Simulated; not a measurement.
Input and command of a calculation (plane waves; scalar-relativistic PAW potentials unless the input names others):

```yaml
crystal:
  lattice:
    - [3.0634883951, 0.0, 0.0]
    - [0.0, 3.0634883951, 0.0]
    - [0.0, 0.0, 3.0634883951]
  atoms:
    - { symbol: Ti, position: [0.5, 0.5, 0.5] }
    - { symbol: Os, position: [0.0, 0.0, 0.0] }
basis:
  ecutwfc: 420
kpoints:
  mp_grid: { grid: [14, 14, 14] }
hamiltonian:
  xc: pbe
scf:
  occupations: { method: gaussian, width: 0.1 }
  n_extra_bands: 8
output:
  forces: true
  eigenvalues: true
  stress: true
```

```bash
dft run input.yaml --threads 1 --pin off --max-ram 2560MiB --backend cpu --events-out ev --progress --plain --runs-dir out
```

Abridged log:
```
Basis set: ecut = 420 eV, 587 PW (Γ), exchange–correlation on 48×48×48 points (8 copies of the dense FFT grid, shifted against one another)
Bands: 22, of which v1, the nominal top of the filled ones, is band 14 counted from 1 (13 counted from 0)
Symmetry: 48 space group operations
k-points: 120 of 2744
SCF iter   1: F=—  HF=-13885.598656 eV  |F-HF|=—  |Δ(HF+E_count)|=         —  Δρ=2.35e-3  dr2=1.70e-3  ethr=1.77e-3  ⟨swp⟩=4.7  Hψ=10333  notcnv=0
SCF iter   2: F=—  HF=-13885.599008 eV  |F-HF|=—  |Δ(HF+E_count)|=   3.52e-4  Δρ=1.62e-3  dr2=1.01e-3  ethr=6.06e-6  ⟨swp⟩=1.5  Hψ=3765  notcnv=0
SCF iter   3: F=—  HF=-13885.598999 eV  |F-HF|=—  |Δ(HF+E_count)|=   8.83e-6  Δρ=3.76e-4  dr2=5.76e-5  ethr=3.62e-6  ⟨swp⟩=1.0  Hψ=2358  notcnv=0
SCF iter   4: F=—  HF=-13885.599002 eV  |F-HF|=—  |Δ(HF+E_count)|=   2.76e-6  Δρ=7.81e-5  dr2=9.67e-7  ethr=2.06e-7  ⟨swp⟩=1.7  Hψ=2526  notcnv=0
SCF iter   5: F=-13885.599002 eV  HF=-13885.599002 eV  |F-HF|=4.29e-9  |Δ(HF+E_count)|=   2.78e-7  Δρ=7.76e-6  dr2=9.90e-9  ethr=3.45e-9  ⟨swp⟩=2.6  Hψ=3843  notcnv=0
SCF iter   6: F=-13885.599002 eV  HF=-13885.599002 eV  |F-HF|=1.11e-10  |Δ(HF+E_count)|=  7.53e-10  Δρ=1.16e-6  dr2=2.68e-10  ethr=3.53e-11  ⟨swp⟩=4.8  Hψ=9043  notcnv=0
SCF 1 converged in 6 iterations: F = -13885.599002 eV  dr2 = 2.68e-10
SCF converged after 6 iterations
Free energy (F): -13885.599002 eV
Harris-Foulkes:  -13885.599002 eV  (|F-HF|=1.11e-10)
Internal energy: -13885.596851 eV  (E = F + TS)
E sigma→0 (E₀):  -13885.597926 eV
Entropy (-TS):   -0.002151 eV (-1.076 meV/atom)
Fermi energy:    20.728969 eV
--- Forces (eV/Å), atoms counted from 1 ---
  atom   1  Ti     0.00000000     0.00000000     0.00000000
  atom   2  Os     0.00000000     0.00000000     0.00000000
--- Stress (GPa, compression-positive) ---
        8.005703       0.000000       0.000000
        0.000000       8.005703       0.000000
        0.000000       0.000000       8.005703
  P = ⅓ Tr σ = 8.0057 GPa (80.057 kbar)
```

Apart from outputs, the input differs from a reference run on usual settings in scf.n_extra_bands: not typed → 8. The reference, at the same geometry (not necessarily relaxed), gave pressure 8.01 GPa, largest force 0.000 eV/Å, no gap on the mesh. This run converged in 6 SCF iterations (reference: 6) with an energy at zero smearing within 0.01 meV/atom of the reference's, pressure 8.01 GPa, largest force 0.000 eV/Å, no gap on the mesh.

The run took 3.6 s on 1 thread of Arm Neoverse V1, with other jobs on the host, peak memory 0.35 GiB.